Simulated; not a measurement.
Runs of the program on TiNi. Symmetry: P4/nmm, No. 129, tetragonal system. The conventional cell has a = 3.822 Å, b = 3.822 Å, c = 3.636 Å, α = 90.00°, β = 90.00°, γ = 90.00°. Ni (site symmetry -4m2) has 8 Ti at 2.59 to 2.69 Å and 4 Ni at 2.70 Å as nearest neighbours. Ti (site symmetry 4mm) has 8 Ni at 2.59 to 2.69 Å and 4 Ti at 2.71 Å as nearest neighbours. The cell comes from a database or a generator and needn't be the stable form of this composition.

```csv
task,level,cutoff (eV),basis error allowed,pressure (GPa),moment (μB),largest force (eV/Å)
band structure,PBEsol,258,0.002 eV/atom,-5.2,0.00,0.10
band structure,r2SCAN,258,0.002 eV/atom,(a),1.25,(b)
band structure,LDA,258,0.002 eV/atom,-10.9,0.00,0.06
single point,PBEsol,279,0.001 eV/atom,-5.2,0.00,0.10
```

Alike in all rows: potentials or basis all-electron LAPW, scalar-relativistic; spin collinear, ferromagnetic start; cell as given; k mesh 7 × 7 × 7; smearing fermi-dirac 0.05 eV.

Fill in the values left out.

(a) -1.4; (b) 0.19.

Not every run made on this cell is shown here.

Wall times with 4 atoms in the input: PBEsol single point, 23 s; LDA band structure, 30 s; PBEsol band structure, 34 s; r2SCAN band structure, 44 s. They ran on 4 threads of Arm Neoverse V1 or Arm Neoverse V2. Each time covers all that its run computed. The hosts were shared with other jobs. The program was a development build.
